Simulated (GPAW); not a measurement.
# TiP (Badengzhuite) (P6_3/mmc) in GPAW: equation of state with LDA

Aim: the equation of state of TiP (Badengzhuite) with LDA.

All numbers are computed with GPAW 26.7.0; they aren't measurements. Logs are shortened: lines on timing, memory, paths and dates and some standing lists are left out, and cuts for length are marked. The log counts tension as positive stress, the text compression.

### Step 1. The crystal as given

Symmetry: P6_3/mmc, No. 194, hexagonal system. Conventional cell: a = 3.513 Å, b = 3.513 Å, c = 11.750 Å, α = 90.00°, β = 90.00°, γ = 120.00°. Ti (site symmetry 3m) has 6 P at 2.50 Å as nearest neighbours. P (site symmetry -6m2) has 6 Ti at 2.50 Å as nearest neighbours. Around P (site symmetry -3m) lie 6 Ti at 2.50 Å.

### Step 2. Equation of state, LDA

run.py reads:

```python
from ase import Atoms
from ase.eos import EquationOfState
from ase.io import Trajectory
from ase.units import GPa
from gpaw import GPAW, PW

atoms = Atoms(['Ti', 'Ti', 'Ti', 'Ti', 'P', 'P', 'P', 'P'],
              cell=[[3.513, 0.0, 0.0],
                    [-1.7565, 3.0423472435, 0.0],
                    [0.0, 0.0, 11.75]],
              scaled_positions=[[0.6666666667, 0.3333333333, 0.875],
                                [0.3333333333, 0.6666666667, 0.375],
                                [0.6666666667, 0.3333333333, 0.625],
                                [0.3333333333, 0.6666666667, 0.125],
                                [0.3333333333, 0.6666666667, 0.75],
                                [0.6666666667, 0.3333333333, 0.25],
                                [0.0, 0.0, 0.5],
                                [0.0, 0.0, 0.0]],
              pbc=True)

traj = Trajectory('eos.traj', 'w')
volumes, energies = [], []
for x in [0.94, 0.96, 0.98, 1.0, 1.02, 1.04, 1.06]:
    a = atoms.copy()
    a.set_cell(atoms.cell * x**(1 / 3), scale_atoms=True)
    calc = GPAW(mode=PW(600),
                xc='LDA',
                kpts={'size': (6, 6, 2), 'gamma': True},
                occupations={'name': 'fermi-dirac', 'width': 0.05},
                nbands=61,
                convergence={'density': 1e-05, 'energy': 1e-05},
                maxiter=150,
                txt=f'eos-{x:.2f}.txt')
    a.calc = calc
    energies.append(a.get_potential_energy(force_consistent=True))
    volumes.append(a.get_volume())
    p = -a.get_stress()[:3].mean() / GPa
    calc.write(f'eos-{x:.2f}.gpw')
    traj.write(a)
    print(f'{x:.2f} {volumes[-1]:10.4f} A^3 {energies[-1]:14.6f} eV {p:9.3f} GPa', flush=True)

v0, e0, B = EquationOfState(volumes, energies, eos='birchmurnaghan').fit()
print(f'V0 = {v0:.4f} A^3, E0 = {e0:.6f} eV, B0 = {B / GPa:.2f} GPa')
```

Potentials or basis: the program's PAW data sets (release 1.2.1) made for this functional, pw.

Launch:

```sh
$ OMP_NUM_THREADS=1 python run.py
```

Log:

```text
__  _  _
 | _ |_)|_||  |
 |__||  | ||/\| - 26.7.0

Input parameters:
  mode=PW(ecut=600.0),
  convergence={'density': 1e-05, 'energy': 1e-05},
  kpts=MonkhorstPack(size=(6, 6, 2), gamma=True),
  maxiter=150,
  nbands=61,
  occupations=Occupations(name='fermi-dirac', width=0.05),
  xc=XC(name='LDA')

Diagonalizing LCAO Hamiltonian
Converting LCAO to pw mode

            Ti
         P

            Ti

       P
         Ti

            P
         Ti

       P

Atoms  # Å, Bohr magnetons
|   | symbol |         x |        y |         z |    initial magnetic moments |
|---|--------|-----------|----------|-----------|-----------------------------|
| 0 |     Ti |  1.720643 | 0.993414 | 10.071370 | ( 0.0000,  0.0000,  0.0000) |
| 1 |     Ti | -0.000000 | 1.986827 |  4.316301 | ( 0.0000,  0.0000,  0.0000) |
| 2 |     Ti |  1.720643 | 0.993414 |  7.193835 | ( 0.0000,  0.0000,  0.0000) |
| 3 |     Ti | -0.000000 | 1.986827 |  1.438767 | ( 0.0000,  0.0000,  0.0000) |
| 4 |      P | -0.000000 | 1.986827 |  8.632603 | ( 0.0000,  0.0000,  0.0000) |
| 5 |      P |  1.720643 | 0.993414 |  2.877534 | ( 0.0000,  0.0000,  0.0000) |
| 6 |      P |  0.000000 | 0.000000 |  5.755068 | ( 0.0000,  0.0000,  0.0000) |
| 7 |      P |  0.000000 | 0.000000 |  0.000000 | ( 0.0000,  0.0000,  0.0000) |

Unit cell  # Å
| periodic |         x |        y |         z |   lengths |     angles |
|----------|-----------|----------|-----------|-----------|------------|
|      yes |  3.441286 | 0.000000 |  0.000000 |  3.441286 |  90.000000 |
|      yes | -1.720643 | 2.980241 |  0.000000 |  3.441286 |  90.000000 |
|      yes |  0.000000 | 0.000000 | 11.510137 | 11.510137 | 120.000000 |

Number of symmetries: 12
Symmetry operations  # r_c * U_cc + t_c -> r_c
|    | kind |            matrix            |
|----|------|------------------------------|
|  0 |  σ   |  1, 1, 0,  0,-1, 0,  0, 0, 1 |
|  1 |  S6  |  1, 1, 0, -1, 0, 0,  0, 0,-1 |
|  2 |  E   |  1, 0, 0,  0, 1, 0,  0, 0, 1 |
|  3 |  C2  |  1, 0, 0, -1,-1, 0,  0, 0,-1 |
|  4 |  C2  |  0, 1, 0,  1, 0, 0,  0, 0,-1 |
|  5 |  C3  |  0, 1, 0, -1,-1, 0,  0, 0, 1 |
|  6 |  S6  |  0,-1, 0,  1, 1, 0,  0, 0,-1 |
|  7 |  σ   |  0,-1, 0, -1, 0, 0,  0, 0, 1 |
|  8 |  σ   | -1, 0, 0,  1, 1, 0,  0, 0, 1 |
|  9 |  i   | -1, 0, 0,  0,-1, 0,  0, 0,-1 |
| 10 |  C3  | -1,-1, 0,  1, 0, 0,  0, 0, 1 |
| 11 |  C2  | -1,-1, 0,  0, 1, 0,  0, 0,-1 |

BZ-sampling:
  Number of BZ points: 72
  Number of IBZ points: 14

  Monkhorst-Pack size: [6, 6, 2]
  Monkhorst-Pack shift: [0.08333333333333333, 0.08333333333333333, 0.25]

K-points  # in reciprocal-cell coordinates
|     |                                coordinates |     weight |
|-----|--------------------------------------------|------------|
|   0 | (  0.00000000,   0.00000000,   0.00000000) | 0.01388889 |
|   1 | (  0.00000000,   0.00000000,   0.50000000) | 0.01388889 |
|   2 | (  0.16666667,   0.00000000,   0.00000000) | 0.08333333 |
|   3 | (  0.16666667,   0.00000000,   0.50000000) | 0.08333333 |
|   4 | (  0.33333333,  -0.16666667,   0.00000000) | 0.08333333 |
|   5 | (  0.33333333,  -0.16666667,   0.50000000) | 0.08333333 |
|   6 | (  0.33333333,   0.00000000,   0.00000000) | 0.08333333 |
|   7 | (  0.33333333,   0.00000000,   0.50000000) | 0.08333333 |
|   8 | (  0.33333333,   0.33333333,   0.00000000) | 0.02777778 |
|   9 | (  0.33333333,   0.33333333,   0.50000000) | 0.02777778 |
| ... |                                            |            |
|  13 | (  0.50000000,   0.50000000,   0.50000000) | 0.04166667 |

Plane wave coefficients: 3978
Cutoff: 600.0 eV

Spin-components: 1 (collinear spins)
Bands:           61
Projectors:      44
Spin-degeneracy: 2
Datatype:        complex128

Parallelization:
  kpt:    1
  domain: 1
  band:   1

Density:
  Valence electrons: 68.0
  Components: 1
  Grid points: [20 20 70]
  Charge: 0.0  # |e|

Potential:
  Grid points: [20 20 70]

species:
  Ti:
    name:    Titanium
    Z:       22.0
    valence: 12
    core:    10
    charge:  0.0  # [|e|]
    compensation charges:
      type: gauss
      rc: 0.38  # [Å]
      lmax: 2
    cutoffs:
      filter: 2.23  # [Å]
      core: 1.02  # [Å]
    projectors
    | kind |    occ | energy [eV] | rcut [Å] |
    |------|--------|-------------|----------|
    |   3s |  2.000 |     -62.257 |    1.270 |
    |   4s |  2.000 |      -4.593 |    1.270 |
    |   3p |  6.000 |     -38.791 |    1.058 |
    |   4p |  0.000 |      -1.536 |    1.058 |
    |   3d |  2.000 |      -4.463 |    1.058 |
    |    d |        |      22.748 |    1.058 |

    Using partial waves for Ti as LCAO basis

  P:
    name:    Phosphorus
    Z:       15.0
    valence: 5
    core:    10
    charge:  0.0  # [|e|]
    compensation charges:
      type: gauss
      rc: 0.30  # [Å]
      lmax: 2
    cutoffs:
      filter: 1.69  # [Å]
      core: 1.81  # [Å]
    projectors
    | kind |    occ | energy [eV] | rcut [Å] |
    |------|--------|-------------|----------|
    |   3s |  2.000 |     -14.015 |    0.953 |
    |   3p |  3.000 |      -5.596 |    0.953 |
    |    s |        |      13.197 |    0.953 |
    |    p |        |      21.615 |    0.953 |
    |    d |        |       0.000 |    0.953 |

    Using partial waves for P as LCAO basis

Reference energy: -129786.219467  # eV

eigensolver:
  PPCG
  Converge bands: occupied
  niter=2

density mixing:
  MSR1-Mixer
  Pratt-step length: 0.05
  Maximum mixing coefficient: 0.75
  Old densities: 10
  SVD Regularization: 0.005
  Good broyden scale: 1.0
  Trust region scale: 1.0
  Backstep threshold: 4.0
  History deletion threshold: 6.0
  Fourier metric: weight=20.0, sigma=0.015

occupation numbers:
  Fermi-Dirac:
    width: 0.0500  # eV

poisson solver:
  ecut: 4800.0  # eV

xc functional:
  name: None

convergence criteria:
- Maximum integral of absolute [dens]ity change: 1e-05 electrons / valence electron
- Maximum [total energy] change in last 3 cyles: 1e-05 eV / valence electron
- Maximum integral of absolute [eigenst]ate change: 4e-08 eV^2 / valence electron
maximum number of iterations: 150

SCF iterations
|iter     | |      energy | eigst |  dens |
|---------|-|-------------|-------|-------|
|iter:   1| |  -64.986507 | +0.55 |       |
|iter:   2| |  -64.750034 | -1.45 | -1.15 |
|iter:   3| |  -63.968957 | -1.50 | -1.24 |
|iter:   4| |  -63.945779 | -2.28 | -1.59 |
|iter:   5| |  -63.987990 | -2.81 | -1.90 |
|iter:   6| |  -63.993133 | -3.12 | -2.07 |
|iter:   7| |  -63.955006 | -3.55 | -2.05 |
|iter:   8| |  -63.955043 | -4.53 | -2.86 |
|iter:   9| |  -63.955133c| -5.22 | -3.26 |
|iter:  10| |  -63.955129c| -6.49 | -4.06 |
|iter:  11| |  -63.955129c| -7.51c| -4.63 |
|iter:  12| |  -63.955129c| -7.83c| -4.98 |
|iter:  13| |  -63.955129c| -8.10c| -5.39c|

Converged in 13 steps
Energy contributions relative to reference atoms: (reference = -129786.219467)

Energy contributions:
  Kinetic:          74.793868
  Coulomb:         -68.560614
  Zero:             -0.184167
  External:          0.000000
  Xc:              -69.983753
  Entropy:          -0.040927
  Spinorbit:         0.000000
  ----------------------------
  Free energy:     -63.975593
  Extrapolated:    -63.955129

dipole moment: (-9.303810, -16.114672, -31.118629)  # |e|*Ang

Fermi level: 9.517
Eigenvalues  # (at kpt = [0.000, 0.000, 0.000])
| band index |      eig [eV] | occ [0-2] |
|------------|---------------|-----------|
|          0 |       -46.924 |     2.000 |
|        ... |               |           |
|         26 |         7.288 |     2.000 |
|         27 |         7.327 |     2.000 |
|         28 |         7.327 |     2.000 |
|         29 |         8.345 |     2.000 |
|         30 |         9.189 |     1.997 |
|         31 |         9.189 |     1.997 |
[... 8 lines left out ...]
|         40 |        10.488 |     0.000 |
|         41 |        10.488 |     0.000 |
|        ... |               |           |
|         60 |        20.683 |     0.000 |

No gap
No difference between direct/indirect transitions

Stress tensor  # eV/Ang^3
|        x |        y |         z |
|----------|----------|-----------|
| 0.002693 | 0.000000 |  0.000000 |
| 0.000000 | 0.002693 | -0.000000 |
| 0.000000 | 0.000000 | -0.014460 |

# Writing to eos-0.94.gpw (mode='')
```

Wall time 8.3 min (1 thread of Arm Neoverse V2, shared host); peak memory 0.5 GiB.

Results:

| Quantity | Value |
| --- | --- |
| Equilibrium volume | 14.85 Å³/atom |
| Bulk modulus at fixed shape and positions | 158 GPa |
| Pressure derivative of the bulk modulus | 4.1 |

Energy against volume, from the lowest point:
```tsv
volume (Å³/atom)	energy (meV/atom)
14.756	0.00
15.070	1.24
15.384	8.56
15.698	21.33
16.012	38.94
16.326	60.99
16.640	86.96
```

Caveat: the cell was scaled at fixed shape and fractional positions, which overstates the stiffness of a crystal with free parameters, most of all of layers and chains.
